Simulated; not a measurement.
**Gd2Ti2O7 (Fd-3m): magnetic orders compared**

The task here is to estimate one member of a computed series from the others.

Method: DFT PBE, scalar-relativistic, plane waves, PAW.

## The starting structure

The structure is cubic, space group Fd-3m (No. 227). Conventional cell: a = 10.243 Å, b = 10.243 Å, c = 10.243 Å, α = 90.00°, β = 90.00°, γ = 90.00°. Around Gd (site symmetry -3m) lie 8 O at 2.22 to 2.53 Å. Ti (site symmetry -3m) has 6 O at 1.98 Å as nearest neighbours. Around O (site symmetry -43m) lie 4 Gd at 2.22 Å. O (site symmetry 2mm) has 2 Ti at 1.98 Å and 2 Gd at 2.53 Å as nearest neighbours.

Structure file:

```cif
data_structure
_symmetry_space_group_name_H-M 'Fd-3m:1'
_symmetry_Int_Tables_number 227
_cell_length_a 10.2426
_cell_length_b 10.2426
_cell_length_c 10.2426
_cell_angle_alpha 90.000
_cell_angle_beta 90.000
_cell_angle_gamma 90.000
_cell_volume 1074.56
loop_
_atom_site_label
_atom_site_type_symbol
_atom_site_symmetry_multiplicity
_atom_site_Wyckoff_symbol
_atom_site_fract_x
_atom_site_fract_y
_atom_site_fract_z
_atom_site_occupancy
Gd1 Gd 16 d 0.37500 0.87500 0.12500 1
Ti1 Ti 16 c 0.87500 0.87500 0.12500 1
O1 O 8 b 0.25000 0.75000 0.25000 1
O2 O 48 f 0.25000 0.04739 0.25000 1
```

This cell comes from an earlier session at PBE: 12.211 Å³/atom at 0.01 GPa, on a 4×4×4 mesh.

The first run:

input.yaml reads:

```yaml
crystal:
  lattice:
    - [0.0, 5.1213061435, 5.1213061435]
    - [5.1213061435, 0.0, 5.1213061435]
    - [5.1213061435, 5.1213061435, 0.0]
  atoms:
    - { symbol: Gd, position: [0.125, 0.125, 0.625], spin: 7.0 }
    - { symbol: Gd, position: [0.125, 0.625, 0.125], spin: 7.0 }
    - { symbol: Gd, position: [0.625, 0.125, 0.125], spin: 7.0 }
    - { symbol: Gd, position: [0.125, 0.125, 0.125], spin: -7.0 }
    - { symbol: Ti, position: [0.625, 0.625, 0.125] }
    - { symbol: Ti, position: [0.625, 0.125, 0.625] }
    - { symbol: Ti, position: [0.125, 0.625, 0.625] }
    - { symbol: Ti, position: [0.625, 0.625, 0.625] }
    - { symbol: O, position: [0.25, 0.25, 0.25] }
    - { symbol: O, position: [0.0, 0.0, 0.0] }
    - { symbol: O, position: [0.5473880084, 0.9526119916, 0.5473880084] }
    - { symbol: O, position: [0.2973880084, 0.7026119916, 0.2973880084] }
    - { symbol: O, position: [0.5473880084, 0.5473880084, 0.9526119916] }
    - { symbol: O, position: [0.9526119916, 0.5473880084, 0.5473880084] }
    - { symbol: O, position: [0.5473880084, 0.9526119916, 0.9526119916] }
    - { symbol: O, position: [0.9526119916, 0.9526119916, 0.5473880084] }
    - { symbol: O, position: [0.9526119916, 0.5473880084, 0.9526119916] }
    - { symbol: O, position: [0.7026119916, 0.2973880084, 0.2973880084] }
    - { symbol: O, position: [0.2973880084, 0.7026119916, 0.7026119916] }
    - { symbol: O, position: [0.7026119916, 0.2973880084, 0.7026119916] }
    - { symbol: O, position: [0.2973880084, 0.2973880084, 0.7026119916] }
    - { symbol: O, position: [0.7026119916, 0.7026119916, 0.2973880084] }
basis:
  ecutwfc: 420
  ecutrho_ratio: 4
kpoints:
  mp_grid: { grid: [4, 4, 4] }
hamiltonian:
  xc: pbe
scf:
  occupations: { method: gaussian, width: 0.05 }
  lower_state_search: "off"
output:
  forces: true
  stress: true
  eigenvalues: true
  populations: true
magnetization:
  spin_polarized: true
```

Launch:

```bash
$ dft run input.yaml --threads 4 --pin off --max-ram 10240MiB --backend cpu --events-out ev --progress --plain --runs-dir out
```

Among the steps run: Ferrimagnetic, in the cell as typed; Antiferromagnetic, in the cell as typed; No spin polarisation.

One of the session's tables, all rows but one given; the rest of the session is left out.

It belongs to the step «The orders side by side». 

```
                                  order  above the lowest (meV/atom)  gap on the mesh (eV)
                          ferromagnetic                          1.0                  2.73
    ferrimagnetic, in the cell as typed                            ?                     ?
antiferromagnetic, in the cell as typed                          0.0                  2.72
                   no spin polarisation                       1446.6                  0.00
```

Q: Estimate the row for ferrimagnetic, in the cell as typed from the others.

As computed: above the lowest (meV/atom): 0.2; gap on the mesh (eV): 2.72. In the column «above the lowest (meV/atom)» it lies between antiferromagnetic, in the cell as typed (0.0) and ferromagnetic (1.0).

Caveats from the session: Only these orders were tried, at zero temperature; the one found in experiment may not be among them.

Wall time of the runs with 22 atoms in the input, where recorded: PBE single point (3 runs), 12 to 65 s each; PBE cell relaxation (2 runs), 61 s to 2.1 min each. They ran on 4 threads of Arm Neoverse V2. Each time covers all that its run computed. The hosts were shared, so the times are rough. The program was a development build.
